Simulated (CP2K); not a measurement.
**Sn2Ir under changes of volume**

One of the cells (21.217 Å³/atom); the others are scaled copies at fixed shape and fractional positions:

```
Ir Sn
1.0
     4.48164    0.00000    0.00000
     2.24082    3.88122    0.00000
     2.24082    1.29374    3.65925
Ir Sn
1 2
Direct
  0.00000 0.00000 0.00000
  0.75000 0.75000 0.75000
  0.25000 0.25000 0.25000
```

* Program: CP2K 2026.2
* Functional: LDA
* Potentials or basis: GTH_POTENTIALS Ir GTH-PADE-q17, Sn GTH-PADE-q4; TZVP-MOLOPT-PBE-GTH basis
* Density cutoff: 6123 eV
* k mesh: 7 × 7 × 7
* Occupations: fermi-dirac, width 0.1 eV
* Spin: no spin polarisation

| volume (Å³/atom) | energy over the lowest point (meV/atom) | pressure (GPa) |
| --- | --- | --- |
| 19.944 | 12.99 | 6.1 |
| 20.368 | 2.13 | 2.6 |
| 20.792 | 0.00 | -0.5 |
| 21.217 | 5.40 | -3.1 |
| 21.641 | 17.32 | -5.5 |
| 22.065 | 34.94 | -7.5 |
| 22.490 | ? | ? |

**Question.** What does the run at 22.490 Å³/atom give?

**Answer.** Energy over the lowest point 57.59 meV/atom; pressure -9.4 GPa.

Worked out: A Birch-Murnaghan fit of order 3 (a polynomial in V^(-2/3)) to the other rows has its minimum at 20.69 Å³/atom with B0 = V·E''(V) = 144 GPa and B' = 5.9. It gives 57.49 meV/atom at 22.490 Å³/atom, against the run's 57.59, and -dE/dV = -9.3 GPa, against -9.4.

Energies are extrapolated to zero smearing.

Caveats: the basis of atomic orbitals isn't converged, which shifts pressures, moduli and gaps.

Timing: 7 timed runs behind this (LDA single point; inputs of 3 atoms) took 42 to 56 s of wall time each (median 44 s), on one thread of Arm Neoverse V2. Launch command: `OMP_NUM_THREADS=1 cp2k.psmp -i sn2ir_eos.inp -o sn2ir_eos.out`. The hosts were shared with other jobs.
